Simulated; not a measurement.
The system is LiPb.

```
CELL_PARAMETERS angstrom
2.49350 1.43962 2.06267
-2.49350 1.43962 2.06267
0.00000 -2.87925 2.06267
ATOMIC_POSITIONS crystal
Pb 0.00000 0.00000 0.00000
Li 0.50000 0.50000 0.50000
```

Base run:

* Program: an electronic-structure code
* Functional: BLYP
* Potentials or basis: all-electron LAPW, scalar-relativistic
* Cutoff: 150 eV
* Density cutoff: 598 eV
* Basis error allowed: 0.001 eV/atom
* k mesh: 8 × 8 × 8
* Occupations: fermi-dirac, width 0.05 eV
* Spin: no spin polarisation

Its results: pressure 2.9 GPa.

Q: The run is repeated on the same cell with these changes: functional from BLYP to PBEsol. What comes out?

A: Pressure -0.8 GPa.

PBEsol binds more tightly than BLYP, so the same cell stands under less pressure.

Not every run made on this cell is shown here.

Wall-clock times with 2 atoms in the input: BLYP band structure, 12 s; PBEsol band structure, 13 s. They ran on one thread of Arm Neoverse V1. This isn't a like-for-like benchmark. The hosts were shared, and the program was a development build.
